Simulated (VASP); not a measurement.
# MgTe (P6_3mc) in VASP: further runs, part 2 of 2

VASP 6.6.1.

**3. Single point, LDA**

The input, INCAR:

```
PREC = Accurate ; ENCUT = 550
EDIFF = 1E-7 ; ISMEAR = 0
SIGMA = 0.05 ; LREAL = F
LASPH = T ; NELM = 60
ALGO = Fast ; ISIF = 2
LWAVE = F ; LCHARG = T
LELF = T ; LVHAR = T
```

The input, KPOINTS:

```
Automatic mesh
0
Gamma
  7 7 4
```

The input, POSCAR:

```
MgTe
4.52
    1.000000000000      0.000000000000      0.000000000000
   -0.500000000000      0.866025403783      0.000000000000
    0.000000000000      0.000000000000      1.621681415929
Te Mg
2 2
Direct
    0.6666666667      0.3333333333      0.8850000000
    0.3333333333      0.6666666667      0.3850000000
    0.6666666667      0.3333333333      0.5000000000
    0.3333333333      0.6666666667      0.0000000000
```

Potentials or basis: VASP PAW LDA potentials, release 64 (Te_GW, Mg_GW).

On the command line:

```sh
$ cat potpaw_LDA.64/Te_GW/POTCAR potpaw_LDA.64/Mg_GW/POTCAR > POTCAR
$ mpirun -np 1 vasp_std > vasp.out
```

OUTCAR:

```text
PREC = Accurate
   ENCUT = 550
   EDIFF = 1E-7
   ISMEAR = 0
   LREAL = F
   LASPH = T
   NELM = 60
   ISIF = 2

 ion  position               nearest neighbor table
   1  0.667  0.333  0.885-   4 2.74   4 2.74   4 2.74   3 2.82
   2  0.333  0.667  0.385-   3 2.74   3 2.74   3 2.74   4 2.82
   3  0.667  0.333  0.500-   2 2.74   2 2.74   2 2.74   1 2.82
   4  0.333  0.667  0.000-   1 2.74   1 2.74   1 2.74   2 2.82

  LATTYP: Found a hexagonal cell.
 ALAT       =     4.5200000000
 C/A-ratio  =     1.6216814159

  Lattice vectors:

 A1 = (   4.5200000000,   0.0000000000,   0.0000000000)
 A2 = (  -2.2600000000,   3.9144348251,   0.0000000000)
 A3 = (   0.0000000000,   0.0000000000,   7.3300000000)

Analysis of symmetry for initial positions (statically):
=====================================================================
 Subroutine PRICEL returns:
 Original cell was already a primitive cell.

 Routine SETGRP: Setting up the symmetry group for a
 hexagonal supercell.

 Subroutine GETGRP returns: Found 12 space group operations
 (whereof  6 operations were pure point group operations)
 out of a pool of 24 trial point group operations.

The static configuration has the point symmetry C_3v.
 The point group associated with its full space group is C_6v.

Analysis of symmetry for dynamics (positions and initial velocities):
=====================================================================
 Subroutine PRICEL returns:
 Original cell was already a primitive cell.

 Routine SETGRP: Setting up the symmetry group for a
 hexagonal supercell.

 Subroutine GETGRP returns: Found 12 space group operations
 (whereof  6 operations were pure point group operations)
 out of a pool of 24 trial point group operations.

The dynamic configuration has the point symmetry C_3v.
 The point group associated with its full space group is C_6v.

 Subroutine INISYM returns: Found 12 space group operations
 (whereof  6 operations are pure point group operations),
 and found     1 'primitive' translations

----------------------------------------------------------------------------------------

                                     Primitive cell

  volume of cell :     129.6915

  direct lattice vectors                    reciprocal lattice vectors
     4.520000000  0.000000000  0.000000000     0.221238938  0.127732360  0.000000000
    -2.260000000  3.914434825  0.000000000     0.000000000  0.255464721  0.000000000
     0.000000000  0.000000000  7.330000000     0.000000000  0.000000000  0.136425648

  length of vectors
     4.520000000  4.520000000  7.330000000     0.255464721  0.255464721  0.136425648

  position of ions in fractional coordinates (direct lattice)
     0.666666667  0.333333333  0.885000000
     0.333333333  0.666666667  0.385000000
     0.666666667  0.333333333  0.500000000
     0.333333333  0.666666667  0.000000000

  ion indices of the primitive-cell ions
   primitive index   ion index
[... 38 lines left out ...]
  0.285714  0.142857  0.000000     12.000000
[... 16 lines left out ...]
  0.428571  0.142857  0.500000      6.000000
  0.285714  0.285714  0.500000      6.000000
   k-points           NKPTS =     24   k-points in BZ     NKDIM =     24   number of bands    NBANDS=     12
   number of dos      NEDOS =    301   number of ions     NIONS =      4
   total plane-waves  NPLWV =  72576
   dimension x,y,z NGX =    36 NGY =   36 NGZ =   56
   dimension x,y,z NGXF=    72 NGYF=   72 NGZF=  112
   ions per type =               2   2
   NGX,Y,Z   is equivalent  to a cutoff of  13.24, 13.24, 12.70 a.u.
   NGXF,Y,Z  is equivalent  to a cutoff of  26.48, 26.48, 25.40 a.u.
 SYSTEM =  unknown system
   PREC   = accura    normal or accurate (medium, high low for compatibility)
   ISTART =      0    job   : 0-new  1-cont  2-samecut
   ICHARG =      2    charge: 1-file 2-atom 10-const
   ISPIN  =      1    spin polarized calculation?
   LNONCOLLINEAR =      F non collinear calculations
   LSORBIT =      F    spin-orbit coupling
   LASPH  =      T    aspherical Exc in radial PAW
   ENCUT  =  550.0 eV  40.42 Ry    6.36 a.u.   8.64  8.64 14.02*2*pi/ulx,y,z
   NELM   =     60;   NELMIN=  2; NELMDL= -5     # of ELM steps
   EDIFF  = 0.1E-06   stopping-criterion for ELM
   LREAL  =      F    real-space projection
   EDIFFG = 0.1E-05   stopping-criterion for IOM
   NSW    =      0    number of steps for IOM
   IBRION =     -1    ionic relax: 0-MD 1-quasi-New 2-CG
   NFREE  =      0    steps in history (QN), initial steepest desc. (CG)
   ISIF   =      2    stress and relaxation
   ISYM   =      2    0-nonsym 1-usesym 2-fastsym
   POTIM  = 0.5000    time-step for ionic-motion
   TEBEG  =    0.0;   TEEND  =   0.0 temperature during run
   PSTRESS=    0.0 pullay stress
   NELECT =      16.0000    total number of electrons
   NUPDOWN=      -1.0000    fix difference up-down
   EMIN   =  10.00;   EMAX   =-10.00  energy-range for DOS
   EFERMI =   0.00;   METHOD = LEGACY
   ISMEAR =     0;   SIGMA  =   0.05  broadening in eV -4-tet -1-fermi 0-gaus
   EFERMI_NEDOS =   21; number of points for ismear=-14 and -15
   IALGO  =     68    algorithm
   IMIX   =      4    mixing-type and parameters
     AMIX     =   0.40;   BMIX     =  1.00
     AMIX_MAG =   1.60;   BMIX_MAG =  1.00
  volume/ion in A,a.u.               =      32.42       218.80
  Fermi-wavevector in a.u.,A,eV,Ry     =   0.814975  1.540080  9.036777  0.664184
  Thomas-Fermi vector in A             =   1.924979
   LORBIT       =      0    0 simple, 1 ext, 2 COOP (PROOUT), +10 PAW based schemes
   GGA     = CA    functional components
   LHFCALC =     F    Hartree Fock is set to
   AEXX    =    0.0000 exact exchange contribution
   IVDW    =     0    specifies the selected vdW correction
   LEPSILON=     F    determine dielectric tensor
   LRPA    =     F    only Hartree local field effects (RPA)
 non-spin polarized calculation
 RMM-DIIS sequential band-by-band and
 Gauss-broadening in eV      SIGMA  =   0.05
  energy-cutoff  :      550.00
  volume of cell :      129.69
 maximum number of plane-waves:      3835
 NGX is ok and might be reduce to    36
   NGX = 17   NGY = 17   NGZ = 29

 number of electron      16.0000000 magnetization

 Free energy of the ion-electron system (eV)
  ---------------------------------------------------
  ext. energy  EPLUGINS =         0.00000000
  ---------------------------------------------------
  free energy    TOTEN  =       -14.53598391 eV

  energy without entropy =      -14.53598391  energy(sigma->0) =      -14.53598391

 E-fermi :   2.3760     XC(G=0):  -8.2805

 val. band max:        2.1253106141   @ k =   0.0000   0.0000   0.0000
 cond. band min:       4.4660874687   @ k =   0.0000   0.0000   0.0000
 fundamental gap:      2.3407768546
 Fermi energy:         2.3760359502

 k-point     1 :       0.0000    0.0000    0.0000
  band No.  band energies     occupation
      1      -8.3865      2.00000
      2      -7.7334      2.00000
      3      -1.3285      2.00000
      4       1.4692      2.00000
      5       1.4692      2.00000
      6       1.9746      2.00000
      7       1.9746      2.00000
      8       2.1253      2.00000
      9       4.4661      0.00000
     10       4.8798      0.00000
     11       7.2508      0.00000
     12       7.2510      0.00000
[... 331 lines left out ...]
 k-point    24 :       0.2857    0.2857    0.5000
  band No.  band energies     occupation
      1      -7.5913      2.00000
      2      -7.5913      2.00000
      3      -1.0994      2.00000
      4      -1.0994      2.00000
      5       0.0719      2.00000
      6       0.0719      2.00000
      7       1.3915      2.00000
      8       1.3915      2.00000
      9       5.8500      0.00000
     10       5.8500      0.00000
     11       7.1877      0.00000
     12       7.1877      0.00000

------------------------ aborting loop because EDIFF is reached ----------------------------------------

  FORCE on cell =-STRESS in cart. coord.  units (eV):
  Direction    XX          YY          ZZ          XY          YZ          ZX
  --------------------------------------------------------------------------------------
  -------------------------------------------------------------------------------------
  Total        0.2531275      0.2531275     -0.7179892      0.0000000      0.0000000      0.0000000
  in kB        3.1270764      3.1270764     -8.8698656      0.0000000      0.0000000      0.0000000
  external PRESSURE =      -0.8719043 kB  Pullay stress =       0.0000000 kB

 VOLUME and BASIS-vectors are now :
 -----------------------------------------------------------------------------
  energy-cutoff  :      550.00
  volume of cell :      129.69
      direct lattice vectors                 reciprocal lattice vectors
     4.520000000  0.000000000  0.000000000     0.221238938  0.127732360  0.000000000
    -2.260000000  3.914434825  0.000000000     0.000000000  0.255464721  0.000000000
     0.000000000  0.000000000  7.330000000     0.000000000  0.000000000  0.136425648

 POSITION                                       TOTAL-FORCE (eV/Angst)
 -----------------------------------------------------------------------------------
      2.26000      1.30481      6.48705        -0.000000      0.000000     -0.221449
     -0.00000      2.60962      2.82205         0.000000      0.000000     -0.221449
      2.26000      1.30481      3.66500         0.000000      0.000000      0.221449
     -0.00000      2.60962      0.00000         0.000000     -0.000000      0.221449
 -----------------------------------------------------------------------------------
    total drift:                               -0.000000     -0.000000      0.000446

  FREE ENERGIE OF THE ION-ELECTRON SYSTEM (eV)
  ---------------------------------------------------
  free  energy   TOTEN  =       -14.5359839094 eV

  energy  without entropy=      -14.5359839094  energy(sigma->0) =      -14.53598391
```

It took 37 s on 1 thread of Intel Xeon Platinum 8488C (Sapphire Rapids), shared host; peak memory 0.23 GiB.

Results:

- Free energy: -14.5360 eV
- Pressure: -0.1 GPa
- Largest force: 0.221 eV/Å
- Band gap on the k mesh: 2.34 eV, direct

Forces in eV/Å, atoms in the order of the input:
```
Te   0.000  0.000 -0.221
Te   0.000  0.000 -0.221
Mg   0.000  0.000  0.221
Mg   0.000  0.000  0.221
```

Stress tensor (GPa, compression positive):
```
 0.31  0.00  0.00
 0.00  0.31  0.00
 0.00  0.00 -0.89
```

Caveat: spin-orbit coupling is left out, which moves the levels of the heavy elements.

**4. For comparison**

An earlier run on the cell as given: functional PBE; potentials or basis VASP PAW PBE potentials, release 64 (Te, Mg); cutoff 520 eV; k mesh 7 × 7 × 4; occupations fermi-dirac, width 0.05 eV; no spin polarisation.

* Pressure: 2.4 GPa
* Largest force: 0.235 eV/Å
* Band gap on the k mesh: 2.55 eV, direct

**5. The runs side by side**

```csv
task,level,potentials or basis,cell,cutoff (eV),smearing,gap on the mesh (eV),pressure (GPa),largest force (eV/Å)
relaxation of cell and atoms,AM05,"VASP PAW PBE potentials, release 64 (Te, Mg)",relaxed,600,fermi-dirac 0.05 eV,2.44,0.0,-
single point,LDA,"VASP PAW LDA potentials, release 64 (Te_GW, Mg_GW)",as given,550,gaussian 0.05 eV,2.34,-0.1,0.22
single point,PBE,"VASP PAW PBE potentials, release 64 (Te, Mg)",as given,520,fermi-dirac 0.05 eV,2.55,2.4,0.24
```

Alike in all rows: no spin polarisation; k mesh 7 × 7 × 4.

Caveats: spin-orbit coupling is left out, which moves the levels of the heavy elements; the PAW data sets were made with another functional, which shifts forces and pressure a little (some runs).

Absolute energies hang on the potentials; compare differences alone.
